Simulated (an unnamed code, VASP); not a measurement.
**Two plane-wave programs on Ru**

Contents of INCAR:

```
AGGAC = 1.0
AGGAX = 1.0
ALDAC = 0.0
ALDAX = 1.0
ALGO = Normal
EDIFF = 1E-7
EDIFFG = -0.01
ENCUT = 600
GGA = B5
IBRION = 2
ISIF = 3
ISMEAR = -1
LASPH = T
LCHARG = F
LREAL = F
LWAVE = F
NELM = 60
NSW = 60
PREC = Accurate
SIGMA = 0.05
```

Contents of KPOINTS:

```
k-points
0
Gamma
  11 11 6
```

File POSCAR:

```
Ru
1.0
    2.7058000000      0.0000000000      0.0000000000
   -1.3529000000      2.3432915376      0.0000000000
    0.0000000000      0.0000000000      4.2819000000
Ru
2
Direct
    0.6666666667      0.3333333333      0.7500000000
    0.3333333333      0.6666666667      0.2500000000
```

File input.yaml:

```yaml
crystal:
  lattice:
    - [2.7058, 0.0, 0.0]
    - [-1.3529, 2.3432915376, 0.0]
    - [0.0, 0.0, 4.2819]
  atoms:
    - { symbol: Ru, position: [0.6666666667, 0.3333333333, 0.75] }
    - { symbol: Ru, position: [0.3333333333, 0.6666666667, 0.25] }
hamiltonian:
  xc: blyp
  pseudopotentials: { kind: paw }
kpoints:
  mp_grid: { grid: [11, 11, 6] }
scf:
  occupations: { method: fermi_dirac, width: 0.05 }
output:
  forces: true
  stress: true
  write_density: true
  write_potential: true
  elf: true
  volumetric_format: npy
relax:
  f_tol: 0.01
  max_steps: 40
  cell: { stress_tol: 0.05 }
```

Alike in both runs: task relaxation of cell and atoms; functional BLYP; k mesh 11 × 11 × 6; occupations fermi-dirac, width 0.05 eV; no spin polarisation.

```csv
,VASP,unnamed code
version,VASP 6.6.1,unnamed code
potentials or method,"VASP PAW PBE potentials, release 64 (Ru_pv)",unnamed-code PAW
plane-wave cutoff (eV),600,420
valence electrons in the cell,28,32
```

```csv
,VASP,unnamed code,unnamed code less VASP
"gap on the k mesh at the Fermi level, each at its own relaxed structure (eV)",none,none,-
relaxed volume (Å³/atom),14.45,14.42,-0.035
relaxed cell length with the largest relative difference (Å),4.364,4.360,-0.0039
energy change over the relaxation (meV/atom),-51,-47,+3.9
```

A gap of «none» marks a metal or a gap that the smearing closes. The two sets of potentials don't hold the same shells in valence.

Caveats: the PAW data sets were made with another functional, which shifts forces and pressure a little (VASP); the plane-wave basis is chosen anew once the cell has moved, so the energies of steps on either side of that aren't comparable (unnamed code); the PAW data sets come from PBE, with cores solved anew for the run's functional, which leaves a small shift of forces and pressure (unnamed code). Zero-point motion and thermal expansion aren't in these numbers. BLYP gives volumes clearly too large for solids.

Run times:

|  | VASP | unnamed code |
| --- | --- | --- |
| wall time | not given | 10 s |
| run on | 1 core | 2 threads |
| processor | Intel Xeon Platinum 8488C (Sapphire Rapids) | Intel Xeon at 2.5 GHz (Skylake/Cascade Lake) |
| launch command | `mpirun -np 1 vasp_std > vasp.out` | `dft run input.yaml --threads 2 --pin off --max-ram 5632MiB --backend cpu --events-out ev --progress --plain --runs-dir out` |

Each run was timed once on a host shared with other jobs, which can slow it. The unnamed code's time covers its whole relaxation, of 6 steps. The unnamed code was a development build. These times show the scale of the cost.
